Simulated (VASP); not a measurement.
CuO (Tenorite):

```
CELL_PARAMETERS angstrom
2.34465 -1.71340 0.00000
2.34465 1.71340 0.00000
-0.86055 0.00000 5.05944
ATOMIC_POSITIONS crystal
Cu 0.49680 0.00320 0.50000
Cu 0.00320 0.49680 0.00000
O 0.40560 0.57140 0.75370
O 0.57140 0.40560 0.25370
```

| Item | Value |
| --- | --- |
| Program | VASP 6.6.1 |
| Task | relaxation of cell and atoms |
| Functional | PBEsol |
| Potentials or basis | VASP PAW PBE potentials, release 64 (Cu, O) |
| Cutoff | 600 eV |
| k mesh | 8 × 8 × 4 |
| Occupations | fermi-dirac, width 0.05 eV |
| Spin | no spin polarisation |

At the start: pressure -2.2 GPa; volume 10.16 Å³/atom.

**Question.** Where does the relaxation end?

**Answer.** Over 32 steps the energy falls by 45.3 meV/atom and the volume is 10.67 Å³/atom (+5.0 %); space group Cccm (No. 66, to 0.05 Å).

The path:
```
step  energy change (eV)  largest force (eV/Å)  pressure (GPa)  volume (Å³)
   1              0.0000                0.7608           -2.18        40.65
   2             -0.0596                0.1757            1.68        39.84
   3             -0.0599                0.1790            1.34        39.89
   4             -0.0676                0.1764           -0.03        40.31
   5             -0.0725                0.1824           -1.76        40.88
   6             -0.0771                0.1630           -1.41        40.90
   7             -0.0891                0.1047           -0.63        40.98
   8             -0.1051                0.0349            0.83        41.12
   9             -0.1002                0.3348            4.11        41.32
  10             -0.1091                0.1613            2.37        41.21
  11             -0.1140                0.1547            2.02        41.39
  12             -0.1260                0.1516            1.06        41.89
  13             -0.1383                0.1712           -0.82        42.86
  14             -0.1486                0.1145           -0.88        42.86
  15             -0.1666                0.0760           -0.80        42.84
  16             -0.1546                0.4453           -0.13        42.70
  17             -0.1700                0.1755           -0.61        42.81
  18             -0.1739                0.1190           -0.09        42.62
  19             -0.1749                0.1089            0.59        42.46
  20             -0.1764                0.0774           -0.06        42.58
  21             -0.1766                0.0601           -0.38        42.66
  22             -0.1775                0.0151           -0.04        42.58
  23             -0.1776                0.0392            0.16        42.55
  24             -0.1786                0.0321            0.33        42.57
  25             -0.1799                0.0292            0.44        42.63
  26             -0.1803                0.0338           -0.51        42.86
  27             -0.1804                0.0318           -0.25        42.81
  28             -0.1804                0.0319           -0.40        42.82
  29             -0.1809                0.0233           -0.42        42.81
  30             -0.1811                0.0151           -0.45        42.79
  31             -0.1811                0.0091            0.64        42.53
  32             -0.1814                0.0070            0.02        42.67
```

Final structure:
```yaml
crystal:
  lattice:
    - [2.07992, -2.00060, 0.15486]
    - [2.07992, 2.00060, 0.15486]
    - [-0.42407, 0.00000, 5.09564]
  atoms:
    - { symbol: Cu, position: [0.49396, 0.99439, 0.50181] }
    - { symbol: Cu, position: [0.99439, 0.49396, 0.00181] }
    - { symbol: O, position: [0.49183, 0.49682, 0.75189] }
    - { symbol: O, position: [0.49682, 0.49183, 0.25189] }
```

Caveat: the PAW data sets were made with another functional, which shifts forces and pressure a little; the run has no spin polarisation.

Time and hardware: the PBEsol cell relaxation behind this (4 atoms in its input) took 6.7 min of wall time on 2 MPI ranks of AMD EPYC 9R45 (Zen 5). The command was `mpirun -np 2 vasp_std > vasp.out`. The host was shared with other jobs.
